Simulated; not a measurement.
**Si2H2O5: ¹⁷O NMR of the central transition**

Cell: a computed structure from the Materials Project (it need not be an observed phase), atoms as given.

Space group Cc (No. 9); a = 17.0039, b = 5.7232, c = 5.2222 Å, β = 104.62°.

```csv
site,Wyckoff,site symmetry,x,y,z
Si1,4a,1,0.6579,0.8394,0.4744
Si2,4a,1,0.3432,0.1532,0.6276
H5,4a,1,0.0865,0.0290,0.2722
H6,4a,1,0.9233,0.9424,0.8236
O9,4a,1,0.2482,0.2272,0.5275
O11,4a,1,0.6444,0.9813,0.7272
O12,4a,1,0.3623,0.0334,0.9182
O15,4a,1,0.5905,0.6279,0.4292
O16,4a,1,0.4033,0.3796,0.6434
```

One atom of each set is listed; the run and its k-mesh use a cell of 18 atoms with edges of 8.97, 8.97, 5.22 Å.

All values are calculated (DFT, PBE, plane waves and PAW, scalar-relativistic, 420 eV cutoff, Γ-centred 5×5×5 k-points, Fermi–Dirac smearing 0.02 eV), not measured.

¹⁷O has I = 5/2 and Q = -25.58 mb (Pyykkö 2018); at 18.8 T its Larmor frequency is ν₀ = 108.6 MHz. Only the quadrupole interaction is simulated: positions count from each site's isotropic chemical shift, and J coupling is left out, as are shift anisotropy and dipolar coupling, which fast spinning averages.

(1) Simulate the second-order pattern (fast magic-angle spinning, Gaussian broadening 0.3 kHz) of site O16 (1 H at 0.98 Å, 1 Si at 1.64 Å, angle 113°; also 1 H at 2.06 Å).

## Answers

(1) The calculation gives C_Q = -7.40 MHz and η = 0.77, so ν_Q = 1.11 MHz and the centre of gravity lies at -33.4 ppm (-3.62 kHz).

(offset (kHz), height): (-8.707, 0), (-8.311, 4), (-7.915, 9), (-7.519, 14), (-7.123, 21), (-6.727, 23), (-6.331, 24), (-5.935, 26), (-5.539, 29), (-5.143, 33), (-4.747, 48), (-4.351, 100), (-3.955, 86), (-3.559, 90), (-3.163, 80), (-2.767, 60), (-2.371, 50), (-1.975, 45), (-1.580, 40), (-1.184, 37), (-0.788, 34), (-0.392, 31), (0.004, 11), (0.400, 0)

The largest force is 0.3 eV/Å, so the atoms aren't at the calculated equilibrium and relaxing them would move these values.

Cost: the run behind this (18 atoms in its input) needed 73 s of wall time on one thread of Arm Neoverse V2. Command: `dft run input.yaml --threads 1 --pin off --max-ram 2560MiB --backend cpu --events-out ev --progress --plain --runs-dir out`. The host was shared with other jobs. The program was a development build.
